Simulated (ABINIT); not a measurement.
A calculation with ABINIT 10.8.3 (patched build) of TaF3 (ASE script, Cartesian positions):

run.py

```python
import json, os
import numpy as np
from ase.units import GPa
from ase.calculators.abinit import Abinit, AbinitProfile
from ase.io import read

atoms = read('TaF3.xyz')

profile = AbinitProfile(command='abinit', pp_paths=[os.path.abspath('pseudos')])
params = dict(
    pps='pawxml', xc='PBE',
    ecut=625.8619,
    pawecutdg=1224.5124,
    kptopt=1,
    ngkpt=[7, 7, 7],
    nshiftk=1,
    shiftk=[0.0, 0.0, 0.0],
    ixc=11,
    nband=21,
    occopt=3,
    tsmear=0.05,
    nstep=100,
    tolvrs=1e-09,
    prtwf=0,
    prtden=0,
)

atoms.calc = Abinit(profile=profile, directory='run', **params)
energy = atoms.get_potential_energy()
forces = atoms.get_forces()
stress = atoms.get_stress()
print(f'energy {energy:.6f} eV')
print('forces (eV/A)')
print(np.round(forces, 5))
print('stress (GPa, Voigt, tension positive)', np.round(stress / GPa, 4))
json.dump(dict(energy=energy, forces=forces.tolist(), stress=stress.tolist(), cell=atoms.cell.tolist(), frac=atoms.get_scaled_positions(wrap=False).tolist()), open('results.json', 'w'))
```

TaF3.xyz

```xyz
4
Lattice="3.9012000000 0.0000000000 0.0000000000 0.0000000000 3.9012000000 0.0000000000 0.0000000000 0.0000000000 3.9012000000" Properties=species:S:1:pos:R:3 pbc="T T T"
Ta     0.0000000000      0.0000000000      0.0000000000
F      0.0000000000      0.0000000000      1.9506000000
F      0.0000000000      1.9506000000      0.0000000000
F      1.9506000000      0.0000000000      0.0000000000
```

Potentials or basis: JTH PAW PBE v2.0.

The run is started by

```sh
$ python run.py
```

**Question.** Write the same calculation in another form: native input, structure from a POSCAR.

**Answer.** As run:

File run.abi:

```
pp_dirpath "./"
pseudos "Ta.GGA_PBE-JTH.xml, F.GGA_PBE-JTH.xml"

structure "poscar:POSCAR"
natom 4

ecut 23.0
pawecutdg 45.0

kptopt 1
ngkpt 7 7 7
nshiftk 1
shiftk 0.0 0.0 0.0

ixc 11

nband 21
occopt 3
tsmear 0.00183747

nstep 100
tolvrs 1.0e-9

iomode 3
prtwf 0
prtden 0
prteig 0
prtebands 0
enunit 2
```

Contents of POSCAR:

```
TaF3
1.0
    3.9012000000      0.0000000000      0.0000000000
    0.0000000000      3.9012000000      0.0000000000
    0.0000000000      0.0000000000      3.9012000000
Ta F
1 3
Direct
    0.0000000000      0.0000000000      0.0000000000  Ta
    0.0000000000      0.0000000000      0.5000000000  F
    0.0000000000      0.5000000000      0.0000000000  F
    0.5000000000      0.0000000000      0.0000000000  F
```

Potentials or basis: JTH PAW PBE v2.0.

Launch:

```sh
$ abinit run.abi > log 2>&1
```

Both were run:

|  | ASE script, Cartesian positions | native input, structure from a POSCAR |
| --- | --- | --- |
| Pressure | 25.1 GPa | 25.1 GPa |
| Band gap on the k mesh | none (metal or under the smearing width) | none (metal or under the smearing width) |

Keys that steer only the numerical path or the files written may differ.

Caveat: so large a pressure means that the cell lies far from this level's equilibrium, or that cutoff or potentials fall short; the atomic spheres overlap.

Run times: of two timed runs behind this (PBE single point; inputs of 4 atoms), the shorter needed 52 s of wall time and the longer 53 s, on one thread of Arm Neoverse V2. The hosts were shared, so the times are rough.
